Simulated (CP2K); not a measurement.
Ac under changes of volume

One of the cells (38.201 Å³/atom); the others are scaled copies at fixed shape and fractional positions:

```xyz
1
Lattice="3.7803 0.0000 0.0000 1.8902 3.2738 0.0000 1.8902 1.0913 3.0866" Properties=species:S:1:pos:R:3 pbc="T T T"
Ac    0.0000    0.0000    0.0000
```

- Program: CP2K 2026.2
- Functional: PBE
- Potentials or basis: AcPP1_POTENTIALS Ac GTH-PBE-q11; DZVP-MOLOPT-GTH basis
- Density cutoff: 6123 eV
- k mesh: 9 × 9 × 9
- Occupations: fermi-dirac, width 0.05 eV
- Spin: no spin polarisation

| volume (Å³/atom) | energy over the lowest point (meV/atom) | pressure (GPa) |
| --- | --- | --- |
| 35.953 | 149.01 | 8.5 |
| 36.702 | 111.51 | 7.6 |
| 37.451 | ? | ? |
| 38.201 | 49.12 | 6.0 |
| 38.950 | 23.12 | 5.3 |
| 39.699 | 0.00 | 4.7 |

Task: What does the run at 37.451 Å³/atom give?

Result: Energy over the lowest point 78.39 meV/atom; pressure 6.7 GPa.

Worked out: A Birch-Murnaghan fit of order 3 (a polynomial in V^(-2/3)) to the other rows has no minimum within the range. It gives 78.43 meV/atom at 37.451 Å³/atom, against the run's 78.39, and -dE/dV = 6.7 GPa, against 6.7.

Energies are extrapolated to zero smearing.

Caveats: the basis of atomic orbitals isn't converged, which shifts pressures, moduli and gaps.

Time and hardware: 6 timed runs behind this (PBE single point) took 59 to 76 s of wall time each (median 63 s), on one thread of Arm Neoverse V1. Launch command: `OMP_NUM_THREADS=1 cp2k.psmp -i ac_eos.inp -o ac_eos.out`. The hosts were shared, so the times are rough.
